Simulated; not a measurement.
The system is TiS2.

```
Ti S
1.0
     3.41200    0.00000    0.00000
    -1.70600    2.95488    0.00000
     0.00000    0.00000    5.69500
Ti S
1 2
Direct
  0.00000 0.00000 0.00000
  0.66667 0.33333 0.75000
  0.33333 0.66667 0.25000
```

```yaml
Program: an electronic-structure code
Task: single point
Functional: PBE
Potentials_or_basis: all-electron LAPW, scalar-relativistic
Cutoff: 251 eV (chosen from the basis error)
Basis_error_allowed: 0.001 eV/atom
k_mesh: 9 × 9 × 5
Occupations: fermi-dirac, width 0.05 eV
Spin: no spin polarisation
```

On this cell: pressure 0.4 GPa; largest force 0.132 eV/Å; band gap on the k mesh none (metal or under the smearing width).

The same run follows on a disturbed copy (atoms moved at random, drawn with an rms of 0.05 Å):

```xyz
3
Lattice="3.4120 0.0000 0.0000 -1.7060 2.9549 0.0000 0.0000 0.0000 5.6950" Properties=species:S:1:pos:R:3 pbc="T T T"
Ti    0.0654   -0.0081   -0.0013
S     1.7165    0.9829    4.2682
S     0.0343    1.9488    1.4553
```

Task: What changes?

Result: The energy (extrapolated to zero smearing) moves by +4.3 meV/atom; pressure -0.5 GPa; largest force 0.452 eV/Å; band gap on the k mesh none (metal or under the smearing width).

Forces on the atoms (eV/Å):
```
Ti  -0.063 -0.008  0.215
S    0.112 -0.047  0.230
S   -0.050  0.055 -0.446
```

Stress tensor (GPa, compression positive):
```
-0.70  0.19 -0.61
 0.19 -0.52  0.38
-0.61  0.38 -0.40
```

Of two timed runs behind this (PBE single point; inputs of 3 atoms), the shorter took 9.3 s of wall time and the longer 50 s, on 2 threads of AMD EPYC 7R13 (Zen 3). Launch command: `dft run input.yaml --threads 2 --pin off --max-ram 5120MiB --backend cpu --events-out ev --progress --plain --runs-dir out`. The hosts were shared, so the times are rough. The program was a development build.
